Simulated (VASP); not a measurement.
A run of VASP 6.6.1 is set up as follows.

File INCAR:

```
SYSTEM = Nb8P8S7
PREC = Accurate
ENCUT = 520
EDIFF = 1E-6
ISMEAR = 0
SIGMA = 0.1
LREAL = Auto
LASPH = .TRUE.
NELM = 100
ALGO = Fast
ISIF = 2
LWAVE = .FALSE.
LCHARG = .FALSE.
GGA = PE
NBANDS = 110
```

Contents of KPOINTS:

```
Automatic mesh
0
G
  2 2 3
  0 0 0
```

The input POSCAR:

```
Nb8P8S7
1.0
    0.0000000000      0.0000000000      9.3835040000
    6.8276160000      0.0000000000      0.0000000000
    1.7069040000      5.8982030000     -2.3458760000
Nb P S
8 8 7
Direct
    0.3178515733      0.4491511362      0.2445834774
    0.1862424685      0.0702275863      0.7408805699
    0.2919866066      0.9521419169      0.2232349412
    0.1728040546      0.5671211497      0.7474161198
    0.8135002813      0.4276052311      0.2587694930
    0.6818886236      0.0486848723      0.7550631947
    0.8269392934      0.9307169018      0.2522329259
    0.7077539354      0.5456939334      0.7764088486
    0.1128685463      0.2635844894     -0.0079563216
    0.3808454020      0.2610038392     -0.0055615244
    0.1161072145      0.7516302196     -0.0025446734
    0.3773385810      0.7500594045     -0.0217291606
    0.6188963498      0.2368322927      0.0052088746
    0.8868729100      0.2342521511      0.0076016373
    0.6224055069      0.7477762691      0.0213824448
    0.8836332815      0.7462056232      0.0021908368
    0.1129693152      0.4048298715      0.4222077470
    0.3906931325      0.1225072314      0.5712580594
    0.1133813449      0.8893250514      0.4304073631
    0.6090467677      0.3753287808      0.4283874258
    0.8867733474      0.0930042179      0.5774436723
    0.4998700651      0.7489189428      0.4998242685
    0.8863620249      0.6085108878      0.5692413435
```

Potentials or basis: VASP PAW PBE potentials, release 64 (Nb_sv, P, S).

Launch:

```console
$ cat potpaw_PBE.64/Nb_sv/POTCAR potpaw_PBE.64/P/POTCAR potpaw_PBE.64/S/POTCAR > POTCAR
$ mpirun -np 1 vasp_std > vasp.out
```

Estimate the band gap on the k mesh.

none (metal or under the smearing width).

Predict the pressure.

6.8 GPa.

Stress tensor (GPa, compression positive):
```
 4.02 -2.12 -1.79
-2.12  7.15  1.13
-1.79  1.13  9.25
```

Caveat: the k mesh is coarse (spacing up to 0.48 Å⁻¹), so the values aren't converged.

Cost: the PBE single point behind this (23 atoms in its input) took 25 min on one MPI rank of Intel Xeon Platinum 8488C (Sapphire Rapids). The host was shared, so the time is rough.
